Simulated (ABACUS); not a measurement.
Crystal: HfBe2.

```
Hf Be
1.0
     3.77950    0.00000    0.00000
    -1.88975    3.27314    0.00000
     0.00000    0.00000    3.16996
Hf Be
1 2
Direct
  0.00000 0.00000 0.00000
  0.66667 0.33333 0.50000
  0.33333 0.66667 0.50000
```

The cell comes from a database or a generator and needn't be the stable form of this composition.

| Item | Value |
| --- | --- |
| Program | ABACUS 3.10.1 |
| Task | single point |
| Functional | PBE |
| Potentials or basis | PseudoDojo NC SR 0.4.1 PBE standard |
| Cutoff | 1211 eV |
| Density cutoff | 4844 eV |
| Basis | plane waves |
| k mesh | 8 × 8 × 8 |
| Occupations | fermi-dirac, width 0.05 eV |
| Spin | no spin polarisation |

On this cell: pressure 1.1 GPa; largest force under 0.003 eV/Å; band gap on the k mesh none (metal or under the smearing width).

The same run follows on a disturbed copy (atoms moved at random, drawn with an rms of 0.05 Å):

```
CELL_PARAMETERS angstrom
3.77950 0.00000 0.00000
-1.88975 3.27314 0.00000
0.00000 0.00000 3.16996
ATOMIC_POSITIONS crystal
Hf 0.99885 0.98827 0.99568
Be 0.65217 0.33146 0.49347
Be 0.32917 0.67454 0.49961
```

Question: What does the disturbed cell give?

Answer: The energy (extrapolated to zero smearing) moves by +10.2 meV/atom; pressure 1.3 GPa; largest force 0.657 eV/Å; band gap on the k mesh none (metal or under the smearing width).

Forces on the atoms (eV/Å):
```
Hf  -0.519  0.402  0.022
Be   0.362  0.003  0.056
Be   0.157 -0.405 -0.078
```

Stress tensor (GPa, compression positive):
```
 1.61  0.18 -0.02
 0.18  1.24  0.02
-0.02  0.02  1.16
```

Time and hardware: of two timed runs behind this (PBE single point; inputs of 3 atoms), the shorter took 8.7 s of wall time and the longer 47 s, on 4 MPI ranks of Intel Xeon Platinum 8488C (Sapphire Rapids). Launch command: `OMP_NUM_THREADS=1 mpirun -np 4 abacus > log`. The hosts were shared with other jobs.
